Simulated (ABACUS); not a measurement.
Write the native input for ABACUS 3.10.1 that does the following.

* Task: single point
* Functional: PBE
* Potentials or basis: PseudoDojo NC SR 0.4.1 PBE standard
* Cutoff: 1143 eV
* Density cutoff: 4572 eV
* Basis: plane waves
* k mesh: 6 × 6 × 6
* Occupations: fermi-dirac, width 0.05 eV
* Spin: no spin polarisation
* Radial cutoff of the potentials (pseudo_rcut): 10 bohr
* SCF threshold on the density: 1e-08
* Max SCF steps: 100
* Eigensolver: dav
* Mixing: broyden
* Mixing share: 0.7
* Symmetry key: 1

Crystal: Ti3InC.

```
In Ti C
1.0
     4.23556    0.00000    0.00000
     0.00000    4.23556    0.00000
     0.00000    0.00000    4.23556
In Ti C
1 3 1
Direct
  0.00000 0.00000 0.00000
  0.00000 0.50000 0.50000
  0.50000 0.00000 0.50000
  0.50000 0.50000 0.00000
  0.50000 0.50000 0.50000
```

The cell comes from a database or a generator and needn't be the stable form of this composition.

The input as run:

INPUT

```
INPUT_PARAMETERS
suffix              Ti3InC
calculation         scf
basis_type          pw
pseudo_dir          ./
symmetry            1
dft_functional      pbe
ecutwfc             84
pseudo_rcut         10
nspin               1
nbands              33
ks_solver           dav
smearing_method     fd
smearing_sigma      0.00367493
scf_thr             1e-08
scf_nmax            100
mixing_type         broyden
mixing_beta         0.7
cal_force           1
cal_stress          1
kpar                4
```

STRU

```
ATOMIC_SPECIES
In 114.8180 In.upf
Ti 47.8670 Ti.upf
C 12.0110 C.upf

LATTICE_CONSTANT
1.8897261246

LATTICE_VECTORS
4.2355610800 0.0000000000 0.0000000000
0.0000000000 4.2355610800 0.0000000000
0.0000000000 0.0000000000 4.2355610800

ATOMIC_POSITIONS
Direct

In
0.0
1
0.0000000000 0.0000000000 0.0000000000 1 1 1

Ti
0.0
3
0.0000000000 0.5000000000 0.5000000000 1 1 1
0.5000000000 0.0000000000 0.5000000000 1 1 1
0.5000000000 0.5000000000 0.0000000000 1 1 1

C
0.0
1
0.5000000000 0.5000000000 0.5000000000 1 1 1
```

KPT

```
K_POINTS
0
Gamma
6 6 6 0 0 0
```

Potentials or basis: PseudoDojo NC SR 0.4.1 PBE standard, plane waves.

Run with:

```console
$ OMP_NUM_THREADS=1 mpirun -np 4 abacus > log
```

Results of the run:

- Pressure: 1.2 GPa
- Band gap on the k mesh: none (metal or under the smearing width)

Caveat: there are fewer bands than atomic start orbitals, so a level may be missed at k points of high symmetry.

It took 19 s on 4 MPI ranks on INTEL(R) XEON(R) PLATINUM 8581C CPU @ 2.10GHz (Emerald Rapids) (shared host), peak memory 0.64 GiB a rank.
